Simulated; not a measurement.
Crystal: Ta.

```
Ta
1.0
    -1.65128    1.65128    1.65128
     1.65128   -1.65128    1.65128
     1.65128    1.65128   -1.65128
Ta
1
Direct
  0.00000 0.00000 0.00000
```

Base run:

```yaml
Program: an electronic-structure code
Functional: PBEsol
Potentials_or_basis: all-electron LAPW, scalar-relativistic
Cutoff: 262 eV
Density_cutoff: 1047 eV
Basis_error_allowed: 0.001 eV/atom
k_mesh: 11 × 11 × 11
Occupations: fermi-dirac, width 0.05 eV
Spin: no spin polarisation
```

Its results: pressure -4.4 GPa.

After a change of settings the same cell gave: pressure -0.1 GPa. Which change was it?
A. functional from PBEsol to r2SCAN
B. functional from PBEsol to RPBE
C. functional from PBEsol to PBE; occupations from fermi-dirac, width 0.05 eV to gaussian, width 0.012 eV
D. functional from PBEsol to revPBE

A.

Not every run made on this cell is shown here.

Time and hardware: 11 timed runs behind this took 6.1 to 23 s of wall time each (median 10 s), on one thread of various Arm Neoverse and Intel Xeon processors. The hosts were shared, and the program was a development build.
